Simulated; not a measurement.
Geometry optimisation: input, command and trajectory.

```yaml
crystal:
  lattice:
    - [3.5526762714, -2.2199530612, -0.0500773268]
    - [3.5526762714, 2.2199530612, -0.0500773268]
    - [-2.400067831, 0.0, 7.5544003121]
  atoms:
    - { symbol: Sr, position: [0.8227947745, 0.1772052255, 0.25] }
    - { symbol: Sr, position: [0.1772052255, 0.8227947745, 0.75] }
    - { symbol: C, position: [0.1235654998, 0.421279821, 0.0598399486] }
    - { symbol: C, position: [0.578720179, 0.8764345002, 0.4401600514] }
    - { symbol: C, position: [0.8764345002, 0.578720179, 0.9401600514] }
    - { symbol: C, position: [0.421279821, 0.1235654998, 0.5598399486] }
basis:
  ecutwfc: 420
kpoints:
  mp_grid: { grid: [8, 8, 4] }
hamiltonian:
  xc: pbesol
scf:
  occupations: { method: gaussian, width: 0.02 }
output:
  forces: true
  stress: true
  eigenvalues: true
  write_density: true
  write_potential: true
  elf: true
  volumetric_format: npy
relax:
  adjacent_minimum: "off"
  f_tol: 0.01
  max_steps: 30
  cell: { stress_tol: 0.1, fix: [volume] }
```

```bash
dft run input.yaml --threads 1 --pin off --max-ram 2560MiB --backend cpu --events-out ev --progress --plain --runs-dir out
```

Theory: DFT PBEsol, scalar-relativistic, plane waves, PAW.

The volume is held at 1.06 times that of the relaxed cell.

Of 8 frames 7 are shown, positions in Å and forces in eV/Å; the SCF threshold varies from step to step. Steps run on the plane waves of an earlier cell, with a Pulay correction in the pressure. The basis is chosen afresh for the last frame, the zero of the energies, and at times for earlier ones too; energy and pressure can step there, also at an unchanged geometry. Where two frames share a geometry here, they differ by under 2 meV/atom and 0.3 GPa.

```xyz
6
Lattice="3.5527 -2.2200 -0.0501 3.5527 2.2200 -0.0501 -2.4001 0.0000 7.5544" Properties=species:S:1:pos:R:3:forces:R:3 pbc="T T T" step=1 free_energy_over_end_meV_per_atom=1.92 pressure_GPa=-3.39
Sr    2.9527   -1.4332    1.8385    0.0000    0.0334    0.0000
Sr    1.7526    1.4332    5.6157    0.0000   -0.0334    0.0000
C     1.7920    0.6609    0.4248   -0.0312    0.5532   -0.5454
C     4.1133    0.6609    3.2523    0.0312    0.5532    0.5454
C     2.9132   -0.6609    7.0295    0.0312   -0.5532    0.5454
C     0.5920   -0.6609    4.2020   -0.0312   -0.5532   -0.5454
6
Lattice="3.5610 -2.2159 -0.0600 3.5610 2.2159 -0.0600 -2.4268 0.0000 7.5577" Properties=species:S:1:pos:R:3:forces:R:3 pbc="T T T" step=2 free_energy_over_end_meV_per_atom=0.79 pressure_GPa=-2.60
Sr    2.9543   -1.3891    1.8294    0.0000   -0.0853    0.0000
Sr    1.7409    1.3891    5.6083    0.0000    0.0853    0.0000
C     1.7779    0.6746    0.4298   -0.0066    0.1617   -0.1930
C     4.1306    0.6746    3.2291    0.0066    0.1617    0.1930
C     2.9172   -0.6746    7.0079    0.0066   -0.1617    0.1930
C     0.5646   -0.6746    4.2086   -0.0066   -0.1617   -0.1930
6
Lattice="3.5598 -2.2114 -0.0618 3.5598 2.2114 -0.0618 -2.4296 0.0000 7.5767" Properties=species:S:1:pos:R:3:forces:R:3 pbc="T T T" step=3 free_energy_over_end_meV_per_atom=0.31 pressure_GPa=-2.55
Sr    2.9524   -1.4047    1.8324    0.0000   -0.0385    0.0000
Sr    1.7376    1.4047    5.6207    0.0000    0.0385    0.0000
C     1.7745    0.6659    0.4216   -0.0004    0.0936   -0.0744
C     4.1304    0.6659    3.2431    0.0004    0.0936    0.0744
C     2.9156   -0.6659    7.0314    0.0004   -0.0936    0.0744
C     0.5597   -0.6659    4.2100   -0.0004   -0.0936   -0.0744
6
Lattice="3.5597 -2.2135 -0.0680 3.5597 2.2135 -0.0680 -2.4426 0.0000 7.5744" Properties=species:S:1:pos:R:3:forces:R:3 pbc="T T T" step=4 free_energy_over_end_meV_per_atom=0.16 pressure_GPa=-2.50
Sr    2.9490   -1.4188    1.8256    0.0000    0.0030    0.0000
Sr    1.7277    1.4188    5.6129    0.0000   -0.0030    0.0000
C     1.7741    0.6689    0.4197   -0.0080    0.0184   -0.0156
C     4.1240    0.6689    3.2316    0.0080    0.0184    0.0156
C     2.9027   -0.6689    7.0188    0.0080   -0.0184    0.0156
C     0.5528   -0.6689    4.2069   -0.0080   -0.0184   -0.0156
6
Lattice="3.5607 -2.2123 -0.0717 3.5607 2.2123 -0.0717 -2.4512 0.0000 7.5789" Properties=species:S:1:pos:R:3:forces:R:3 pbc="T T T" step=5 free_energy_over_end_meV_per_atom=0.13 pressure_GPa=-2.46
Sr    2.9479   -1.4183    1.8230    0.0000    0.0025    0.0000
Sr    1.7224    1.4183    5.6125    0.0000   -0.0025    0.0000
C     1.7702    0.6694    0.4185   -0.0067   -0.0028    0.0071
C     4.1257    0.6694    3.2275    0.0067   -0.0028   -0.0071
C     2.9001   -0.6694    7.0170    0.0067    0.0028   -0.0071
C     0.5446   -0.6694    4.2080   -0.0067    0.0028    0.0071
6
Lattice="3.5636 -2.2084 -0.0865 3.5636 2.2084 -0.0865 -2.4842 0.0000 7.5970" Properties=species:S:1:pos:R:3:forces:R:3 pbc="T T T" step=6 free_energy_over_end_meV_per_atom=0.06 pressure_GPa=-2.44
Sr    2.9425   -1.4167    1.8128    0.0000    0.0008    0.0000
Sr    1.7004    1.4167    5.6113    0.0000   -0.0008    0.0000
C     1.7544    0.6723    0.4152    0.0004    0.0177   -0.0166
C     4.1307    0.6723    3.2103   -0.0004    0.0177    0.0166
C     2.8886   -0.6723    7.0088   -0.0004   -0.0177    0.0166
C     0.5123   -0.6723    4.2137    0.0004   -0.0177   -0.0166
6
Lattice="3.5642 -2.2065 -0.0899 3.5642 2.2065 -0.0899 -2.4918 0.0000 7.6048" Properties=species:S:1:pos:R:3:forces:R:3 pbc="T T T" step=8 free_energy_over_end_meV_per_atom=0.00 pressure_GPa=-2.39
Sr    2.9413   -1.4154    1.8113    0.0000   -0.0003    0.0000
Sr    1.6954    1.4154    5.6137    0.0000    0.0003    0.0000
C     1.7508    0.6738    0.4154    0.0002   -0.0007    0.0009
C     4.1318    0.6738    3.2073   -0.0002   -0.0007   -0.0009
C     2.8859   -0.6738    7.0097   -0.0002    0.0007   -0.0009
C     0.5049   -0.6738    4.2178    0.0002    0.0007    0.0009
```

Time: 2.2 min on 1 thread of Arm Neoverse V1, with other jobs on the host, peak memory 0.47 GiB.